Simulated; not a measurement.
The system is GdTlS2.

```
CELL_PARAMETERS angstrom
2.03365 1.17413 7.48694
-2.03365 1.17413 7.48694
0.00000 -2.34826 7.48694
ATOMIC_POSITIONS crystal
Tl 0.50000 0.50000 0.50000
Gd 0.00000 0.00000 0.00000
S 0.73335 0.73335 0.73335
S 0.26665 0.26665 0.26665
```

The cell comes from a database or a generator and needn't be the stable form of this composition.

```yaml
Program: an electronic-structure code
Task: relaxation of cell and atoms
Functional: LDA
Potentials_or_basis: built-in PAW
Cutoff: "420 eV (not typed: the program's choice for these potentials)"
k_mesh: 8 × 8 × 8
Occupations: fermi-dirac, width 0.05 eV
Spin: collinear spin, ferromagnetic start
Starting_moments: "[0.0, 7.0, 0.0, 0.0] μB"
```

At the start: volume 26.82 Å³/atom.

Q: Where does the relaxation end?

A: It ends after 6 steps and the volume is 24.63 Å³/atom (-8.1 %); space group R-3m (No. 166, to 0.05 Å); moment 7.00 μB per cell.

Step by step:
| step | energy change (eV) | largest force (eV/Å) | volume (Å³) |
| --- | --- | --- | --- |
| 1 | 0.0000 | 0.1543 | 107.26 |
| 2 | -0.0736 | 0.5794 | 96.52 |
| 3 | -0.1160 | 0.1469 | 98.14 |
| 4 | -0.1190 | 0.0057 | 98.70 |
| 5 | -0.1191 | 0.0008 | 98.53 |
| 6 | -0.1179 | 0.0007 | 98.53 |

Final structure:
```xyz
4
Lattice="1.9804 1.1434 7.2525 -1.9804 1.1434 7.2525 0.0000 -2.2867 7.2525" Properties=species:S:1:pos:R:3 pbc="T T T"
Tl    0.0000    0.0000   10.8787
Gd    0.0000    0.0000    0.0000
S     0.0000    0.0000   15.9892
S     0.0000    0.0000    5.7683
```

Caveat: the plane-wave basis is chosen anew once the cell has moved, so the energies of steps on either side of that aren't comparable; a cell with one magnetic atom can't hold antiferromagnetic order, which such compounds often take; without U or exact exchange the f levels are misplaced, which can shift volumes; the PAW data sets come from PBE, with cores solved anew for the run's functional, which leaves a small shift of forces and pressure.

Run time: the LDA cell relaxation behind this (4 atoms in its input) took 97 s on 2 threads of Arm Neoverse V1, with a peak memory of 0.61 GiB. Launch command: `dft run input.yaml --threads 2 --pin off --max-ram 5632MiB --backend cpu --events-out ev --progress --plain --runs-dir out`. The host was shared, so the time is rough. The program was a development build.
